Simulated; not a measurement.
Input and command of a calculation (plane waves; scalar-relativistic PAW potentials unless the input names others):

```yaml
crystal:
  lattice:
    - [0.0, 2.8051152926, 2.8051152926]
    - [2.8051152926, 0.0, 2.8051152926]
    - [2.8051152926, 2.8051152926, 0.0]
  atoms:
    - { symbol: Si, position: [0.25, 0.25, 0.25] }
    - { symbol: Si, position: [0.75, 0.75, 0.75] }
    - { symbol: Ni, position: [0.0, 0.0, 0.0] }
basis:
  ecutwfc: 420
kpoints:
  mp_grid: { grid: [16, 16, 16] }
hamiltonian:
  xc: pbe
  hubbard: { sites: [{ species: Si, l: f, u_eff: 4.0 }] }
scf:
  occupations: { method: gaussian, width: 0.15 }
  max_iter: 50
output:
  forces: true
  eigenvalues: true
  stress: true
```

```bash
dft run input.yaml --threads 2 --pin off --max-ram 5120MiB --backend cpu --events-out ev --progress --plain --runs-dir out
```

Problem. What will the program do with this input?

Solution. The program refuses it, because of a U on a shell that isn't there (hamiltonian.hubbard: not typed → {"sites": [{"species": "Si", "l": "f", "u_eff": 4.0}]}). Without that key it is accepted.

Abridged log:
```
Error: inconsistent input (hamiltonian.hubbard.sites[].l, hamiltonian.hubbard.sites[].shell): the file of Si doesn't list 4f, and it can't be added: PBE doesn't bind the shell 4f of the free atom, whose level lies at +1.08 eV. Type an atom or ion with it (hamiltonian.pseudopotentials.projection_atoms), take another file or name another shell
```